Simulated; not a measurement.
Crystal: MgSe.

```
Se Mg
1.0
     0.00000    2.72550    2.72550
     2.72550    0.00000    2.72550
     2.72550    2.72550    0.00000
Se Mg
1 1
Cartesian
  2.7255 2.7255 2.7255
  0.0000 0.0000 0.0000
```

- Program: an electronic-structure code
- Task: relaxation of cell and atoms
- Functional: revPBE
- Dispersion: D3(BJ)
- Potentials or basis: built-in PAW
- Cutoff: 420 eV (not typed: the program's choice for these potentials)
- k mesh: 8 × 8 × 8
- Occupations: fixed
- Spin: spin-orbit coupling, no magnetisation

At the start: volume 20.25 Å³/atom.

Question: Where does the relaxation end?

Answer: It ends after 4 steps and the volume is 19.55 Å³/atom (-3.4 %); space group Fm-3m (No. 225, to 0.05 Å).

The path:
```
step  energy change (eV)  largest force (eV/Å)  volume (Å³)
   1              0.0000                0.0000        40.49
   2             -0.0099                0.0000        38.75
   3             -0.0105                0.0000        39.10
   4             -0.0104                0.0000        39.10
```

Final structure:
```xyz
2
Lattice="0.0000 2.6940 2.6940 2.6940 0.0000 2.6940 2.6940 2.6940 0.0000" Properties=species:S:1:pos:R:3 pbc="T T T"
Se    2.6940    2.6940    2.6940
Mg    0.0000    0.0000    0.0000
```

Caveat: the plane-wave basis is chosen anew once the cell has moved, so the energies of steps on either side of that aren't comparable; the PAW data sets come from PBE, with cores solved anew for the run's functional, which leaves a small shift of forces and pressure.

The revPBE+D3(BJ) cell relaxation with spin-orbit coupling behind this (2 atoms in its input) took 20 s on one thread of Arm Neoverse V2, with a peak memory of 0.42 GiB. Command: `dft run input.yaml --threads 1 --pin off --max-ram 2560MiB --backend cpu --events-out ev --progress --plain --runs-dir out`. The host was shared, so the time is rough. The program was a development build.
